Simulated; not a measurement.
# Energy against total moment in LaNi2

We look at LaNi2: a measured crystal structure (space group Fd-3m), with 6 atoms per cell. Source: COD entry 1537960, which need not be the ambient phase.

```
CELL_PARAMETERS angstrom
0.00000 3.69350 3.69350
3.69350 0.00000 3.69350
3.69350 3.69350 0.00000
ATOMIC_POSITIONS crystal
La 0.50000 0.50000 0.50000
La 0.75000 0.75000 0.75000
Ni 0.12500 0.12500 0.12500
Ni 0.62500 0.12500 0.12500
Ni 0.12500 0.12500 0.62500
Ni 0.12500 0.62500 0.12500
```

Numbers behind element symbols give the atom's place in this list.

Method: DFT, PBE, PAW, plane waves, scalar-relativistic in a development build ahead of 0.2.0.

- Plane-wave cutoff: 420 eV
- k-point mesh: 6×6×6 (Γ-centred)
- Occupations: Fermi–Dirac smearing, 0.05 eV

Site moments are integrals over atomic spheres and don't add up to the total.

The total moment of the cell is held fixed (separate Fermi levels for the two spins), shared at the start among the Ni atoms with one sign; no search for lower states follows. Energies are free energies per cell above the lowest run, the runs with a free moment included. A row is the solution that its start led to, not a proven minimum at that M. The run at M = 0 starts without moments and gives the spin-unpolarised solution; a state with cancelling moments wasn't tried, and may lie lower. The program warns that the SCF threshold is loose for stress, so pressures can be off by 0.1 GPa or more.

The run at M = 2.40 μB took 7.4 s on 2 threads of x86-64 server CPU, on a shared host, peak memory 0.52 GiB.

```
fixed M (μB/cell)  F − F(lowest) (meV/cell)  moments of La1 La2 Ni3 Ni4 Ni5 Ni6 (μB)  pressure (GPa)
             0.00                         0            0.00 0.00 0.00 0.00 0.00 0.00            -0.4
             0.60                        47            0.05 0.05 0.09 0.09 0.09 0.09            -0.6
             1.20                       168            0.09 0.09 0.19 0.19 0.19 0.19            -0.5
             1.80                       338            0.12 0.12 0.29 0.29 0.29 0.29            -0.2
             2.40                       550            0.16 0.16 0.40 0.40 0.40 0.40             0.3
             3.00                       790            0.19 0.19 0.51 0.51 0.51 0.51             0.8
             3.60                      1064            0.23 0.23 0.61 0.61 0.61 0.61             1.4
             4.20                      1388            0.28 0.28 0.71 0.71 0.71 0.71             2.2
             4.80                      1757            0.33 0.33 0.79 0.79 0.79 0.79             3.1
```

The lowest fixed-moment run is the one at M = 0.00 μB (0 meV). With the constraint released: “parallel moments, free total moment [Ni3 2.00, Ni4 2.00, Ni5 2.00, Ni6 2.00 μB]” ends at 0.00 μB, 0 meV; “parallel moments scaled by 0.1, free total moment [Ni3 0.20, Ni4 0.20, Ni5 0.20, Ni6 0.20 μB]” ends at 0.00 μB, 0 meV.
